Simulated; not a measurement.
Density of states of TiNi (Pm-3m, a = 3.011 Å, b = 3.011 Å, c = 3.011 Å, α = 90.00°, β = 90.00°, γ = 90.00°), in states per eV and primitive cell, averaged over bins of 0.5 eV. Level of theory: DFT PBE, scalar-relativistic, plane waves, PAW.

Plane waves to 420 eV, a k mesh through Γ of 14×14×14 on the computed 2-atom cell and Gaussian smearing (0.10 eV); no spin polarisation.

The cell is relaxed at this level. The states (both spins) are summed by tetrahedra on a 21×21×21 mesh at the self-consistent density. Energies are bin centres; the table starts no lower than −8 eV and ends at 6 eV, or lower where the solved bands end.

It is a metal at this level.

```tsv
E − E_F (eV)	total	Ti 3d	Ni 3d	Ni 4s	Ti 4s
-7.50	0.07	0.00	0.00	0.02	0.04
-7.00	0.14	0.00	0.00	0.05	0.08
-6.50	0.20	0.00	0.00	0.07	0.11
-6.00	0.26	0.01	0.01	0.10	0.13
-5.50	0.33	0.02	0.01	0.13	0.15
-5.00	0.45	0.05	0.04	0.18	0.17
-4.50	1.03	0.24	0.21	0.37	0.18
-4.00	0.97	0.32	0.27	0.28	0.08
-3.50	3.31	0.88	1.87	0.14	0.36
-3.00	2.77	0.53	2.04	0.04	0.09
-2.50	6.59	0.96	5.41	0.06	0.02
-2.00	6.33	0.76	5.17	0.10	0.13
-1.50	1.20	0.30	0.64	0.04	0.11
-1.00	1.07	0.24	0.68	0.06	0.03
-0.50	2.05	0.84	0.91	0.11	0.08
0.00	2.94	1.83	0.81	0.05	0.08
0.50	3.09	2.19	0.63	0.05	0.01
1.00	2.73	2.25	0.27	0.06	0.04
1.50	2.04	1.76	0.16	0.03	0.04
2.00	3.59	3.08	0.37	0.04	0.05
2.50	1.76	1.44	0.16	0.04	0.05
3.00	0.54	0.37	0.04	0.03	0.04
3.50	0.76	0.41	0.03	0.03	0.14
4.00	1.04	0.46	0.03	0.07	0.24
4.50	0.74	0.22	0.02	0.07	0.13
5.00	0.59	0.13	0.02	0.07	0.09
5.50	0.48	0.08	0.01	0.05	0.05
```

The columns after the total are the main Löwdin projections on the occupied valence shells of the potentials; 1 other is left out. The rest of the total lies in those, in shells that are empty in the free atom, which aren't projected, and between the atoms.

Spin polarisation was left out, and a magnetic state may lie lower.

A ferromagnetic start lost its moments in a first run, so spin was left out; other magnetic orders weren't tried.

Whether TiNi exists in this form wasn't checked.

Time and hardware: 3 timed runs behind this took 5.6 to 23 s of wall time each, on 1 to 4 threads of Arm Neoverse V1 (where recorded). For example: PBE single point, 23 s on one thread. Launch command of the longest: `dft run input.yaml --threads 1 --pin off --max-ram 2560MiB --backend cpu --events-out ev --progress --plain --runs-dir out`. Some hosts were shared, so the times are rough. The program was a development build.
